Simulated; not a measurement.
## Energy landscape near a CuAu$_{3}$ structure

Theory: DFT PBE, scalar-relativistic, plane waves, PAW.

Settings: cutoff 420 eV, Γ-centred mesh 10×10×10 on the computed 4-atom cell, Gaussian smearing of 0.10 eV; no spin polarisation.

Reference cell:

```
Cu Au
1.0
     3.98000    0.00000    0.00000
     0.00000    3.98000    0.00000
     0.00000    0.00000    3.98000
Cu Au
1 3
Cartesian
  0.0000 0.0000 0.0000
  0.0000 1.9900 1.9900
  1.9900 0.0000 1.9900
  1.9900 1.9900 0.0000
```

Each variant moves atoms of this cell by the vectors given, if any (Å), and then applies a symmetric strain (tensor components, Cartesian axes). The reference cell isn't relaxed at this level. Energies are per atom at zero smearing, counted from the lowest variant. Pressure is positive in compression.

1. strain (xx yy zz yz xz xy, %) 2.37 2.37 2.37 0.00 0.00 0.00
2. no strain; moves: Au2 (0.073, 0.078, 0.106)
3. strain (xx yy zz yz xz xy, %) 2.93 2.93 2.93 0.00 0.00 0.00
4. strain (xx yy zz yz xz xy, %) 4.54 4.54 3.42 0.36 0.36 1.00; moves: Cu1 (0.072, -0.072, 0.000); Au2 (-0.088, -0.062, 0.162); Au3 (0.062, 0.088, -0.162); Au4 (-0.046, 0.046, 0.000)
5. strain (xx yy zz yz xz xy, %) -0.97 -0.97 -0.97 0.00 0.00 0.00
6. strain (xx yy zz yz xz xy, %) 4.96 4.96 4.96 0.00 0.00 0.00

```
result  ΔE (meV/atom) P (GPa) largest force (eV/Å)
     A           41.4     9.17                  1.35
     B           54.6   -10.06                  0.00
     C           48.1    13.82                  0.00
     D           68.5    -5.91                  0.81
     E            0.0    -2.55                  0.00
     F            6.2    -4.52                  0.00
```

Which variant gave which result?

A is 2, B is 6, C is 5, D is 4, E is 1, F is 3. The pressure falls as the cell grows: from the smallest volume to the largest the variants are 5, 2, 1, 3, 4, 6.

Spin–orbit coupling is left out, which can shift energies with elements as heavy as these.

Timing: 6 timed runs behind this (PBE single point; inputs of 4 atoms) needed 6 to 84 s of wall time each (median 8.3 s), on one thread (processor not recorded). Launch command: `dft run input.yaml --threads 1 --pin off --max-ram 1331MiB --backend cpu --events-out ev --progress --plain --runs-dir out`. The program was a development build.
